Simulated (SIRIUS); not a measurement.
# NbRu in SIRIUS: convergence with wave cutoff

Input of the first run (wave cutoff 206.9 eV); the others differ in this setting and in those tied to it:

sirius.json

```json
{
  "control": {
    "processing_unit": "cpu",
    "verbosity": 2,
    "num_bands_to_print": 23,
    "print_forces": true,
    "print_stress": true
  },
  "parameters": {
    "electronic_structure_method": "pseudopotential",
    "xc_functionals": ["XC_GGA_X_PBE", "XC_GGA_C_PBE"],
    "gk_cutoff": 3.9,
    "pw_cutoff": 11.05,
    "ngridk": [4, 4, 4],
    "shiftk": [0, 0, 0],
    "smearing": "gaussian",
    "smearing_width": 0.0018374661,
    "num_bands": 23,
    "num_mag_dims": 0,
    "num_dft_iter": 100,
    "energy_tol": 1e-08,
    "density_tol": 1e-06
  },
  "iterative_solver": {
    "type": "davidson",
    "min_tolerance": 1e-10
  },
  "mixer": {
    "type": "anderson",
    "beta": 0.7,
    "max_history": 8
  },
  "settings": {
    "tol_ne": 1e-10
  },
  "unit_cell": {
    "lattice_vectors": [
      [1.0, 0.0, 0.0],
      [0.0, 1.0, 0.0],
      [0.0, 0.0, 1.0]
    ],
    "lattice_vectors_scale": 6.0168879808,
    "atom_coordinate_units": "lattice",
    "atom_types": ["Ru", "Nb"],
    "atom_files": {
      "Nb": "Nb.json",
      "Ru": "Ru.json"
    },
    "atoms": {
      "Ru": [
        [0.517989, 0.513038, 0.524894]
      ],
      "Nb": [
        [-0.013224, 0.010858, 0.019161]
      ]
    }
  }
}
```

Potentials or basis: SSSP 1.3.0 PBE efficiency.

The run is started by

```bash
$ upf_to_json Nb.pbe-spn-kjpaw_psl.0.3.0.UPF
$ upf_to_json Ru_ONCV_PBE-1.0.oncvpsp.upf
$ OMP_NUM_THREADS=1 sirius.scf --input=sirius.json --output=out.json --task=0
```

The cell isn't the ideal one: atoms moved at random, drawn with an rms of 0.1 Å.

Hardware: 1 thread of Arm Neoverse V1, with other jobs on the host.

```tsv
wave cutoff	energy less the tightest run, at zero smearing (meV/atom)	pressure (GPa)	largest force (eV/Å)	SCF cycles	CPU time (s)	peak memory (GiB)
206.9 eV	20328.54	-594.60	0.049	26	18	0.15
298 eV	2395.64	-124.90	0.285	29	25	0.17
405.6 eV	110.71	-8.68	0.160	27	33	0.2
529.8 eV	22.93	-1.13	0.131	28	49	0.25
670.5 eV	10.79	-0.99	0.129	28	65	0.31
827.8 eV	4.38	-0.90	0.127	28	66	0.37
1094.7 eV	0.89	-0.78	0.129	27	120	0.51
1398.9 eV	0.00	-0.77	0.129	27	190	0.69
```

Against the tightest run, the energy stays within 1 meV/atom from 1094.7 eV on; the pressure stays within 0.1 GPa from 1094.7 eV on; the largest force stays within 0.005 eV/Å from 529.8 eV on. The tightest run that finished is the yardstick and may itself not be fully converged.

Caveat, for the tightest run too: the k mesh is coarse (spacing up to 0.49 Å⁻¹), so the values aren't converged.
